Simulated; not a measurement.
Input and command of a plane-wave DFT calculation:

```yaml
crystal:
  lattice:
    - [0.0, 2.9305, 2.9305]
    - [2.9305, 0.0, 2.9305]
    - [2.9305, 2.9305, 0.0]
  atoms:
    - { symbol: In, position: [0.0, 0.0, 0.0] }
    - { symbol: P, position: [0.8011858045, 0.8011858045, 0.5540388778] }
basis:
  ecutwfc: 420
kpoints:
  mp_grid: { grid: [8, 8, 8] }
hamiltonian:
  xc: pbe
scf:
  occupations: { method: gaussian, width: 0.05 }
output:
  forces: true
  stress: true
  eigenvalues: true
  write_density: true
  write_potential: true
  elf: true
  volumetric_format: npy
```

```bash
dft run input.yaml --threads 1 --pin off --max-ram 2560MiB --backend cpu --events-out ev --progress --plain --runs-dir out
```

Processor: Intel(R) Xeon(R) Processor @ 2.50GHz (Skylake/Cascade Lake), 1 thread, on a host shared with other jobs.

Question: Estimate time, memory and problem size.

Answer: About 23 s on 1 thread of Intel(R) Xeon(R) Processor @ 2.50GHz (Skylake/Cascade Lake), with other jobs on the host, peak memory 0.43 GiB. It solves 13 bands at 150 k points (the mesh reduced by symmetry) with about 941 plane waves, in 6 SCF iterations.
